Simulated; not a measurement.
## NbN: strain and displacement

```xyz
4
Lattice="2.9670 0.0000 0.0000 -1.4835 2.5695 0.0000 0.0000 0.0000 5.5380" Properties=species:S:1:pos:R:3 pbc="T T T"
Nb    0.0000    1.7130    1.3845
Nb    1.4835    0.8565    4.1535
N     0.0000    0.0000    0.0000
N     0.0000    0.0000    2.7690
```

Atoms are numbered in the order listed.

The cell comes from COD entry 1539168, which wasn't checked; take it as a given geometry.

Level of theory: DFT, PBE, all-electron LAPW, scalar-relativistic.

Numerical set-up: a Γ-centred 14×14×7 k mesh, Fermi–Dirac smearing of 0.05 eV, basis error target 0.5 meV/atom, no spin polarisation.

The unchanged cell is at 5.42 GPa.

In a metal, stresses and small energies carry noise from the k mesh.

x, y and z are the Cartesian axes of the cell as listed; fractional coordinates follow a strain, and an engineering shear is twice the off-diagonal strain component.

Problem. One change gave: energy change +2 meV/atom; stress change (xx, yy, zz, yz, xz, xy) 0.12, 0.12, 0.09, 2.10, 2.10, 2.12 GPa, compression positive; change of the force on Nb1 (-0.030, 0.000, -0.004) eV/Å. Which change was it?
A. equal xy, yz and zx engineering shear strains of +3 %
B. equal xy, yz and zx engineering shear strains of -2 %
C. equal xy, yz and zx engineering shear strains of -1 %
D. equal xy, yz and zx engineering shear strains of +2 %
E. equal xy, yz and zx engineering shear strains of +1 %
F. equal xy, yz and zx engineering shear strains of -3 %

Solution. C. For equal xy, yz and zx engineering shear strains of -2 %: energy change +9 meV/atom; stress change (xx, yy, zz, yz, xz, xy) 0.48, 0.48, 0.38, 4.27, 4.27, 4.27 GPa, compression positive; change of the force on Nb1 (-0.070, -0.002, -0.018) eV/Å. For equal xy, yz and zx engineering shear strains of +1 %: energy change +2 meV/atom; stress change (xx, yy, zz, yz, xz, xy) 0.12, 0.12, 0.09, -2.03, -2.04, -2.05 GPa, compression positive; change of the force on Nb2 (-0.022, 0.000, 0.004) eV/Å. For equal xy, yz and zx engineering shear strains of +3 %: energy change +18 meV/atom; stress change (xx, yy, zz, yz, xz, xy) 0.97, 1.10, 0.80, -5.85, -5.86, -5.81 GPa, compression positive; change of the force on Nb1 (0.055, -0.004, -0.039) eV/Å. For equal xy, yz and zx engineering shear strains of -3 %: energy change +19 meV/atom; stress change (xx, yy, zz, yz, xz, xy) 1.07, 1.11, 0.85, 6.48, 6.50, 6.45 GPa, compression positive; change of the force on Nb1 (-0.123, -0.004, -0.042) eV/Å. For equal xy, yz and zx engineering shear strains of +2 %: energy change +8 meV/atom; stress change (xx, yy, zz, yz, xz, xy) 0.45, 0.48, 0.36, -3.99, -3.99, -3.99 GPa, compression positive; change of the force on Nb2 (-0.040, 0.002, 0.017) eV/Å.

Time and hardware: 7 timed runs behind this (inputs of 4 atoms) needed 1.7 to 8.4 min of wall time each (median 5.9 min), on one thread of various Arm Neoverse and Intel Xeon processors. Launch command: `dft run input.yaml --threads 1 --pin off --max-ram 4096MiB --backend cpu --events-out ev --progress --plain --runs-dir out`. The hosts were shared with other jobs. The program was a development build.
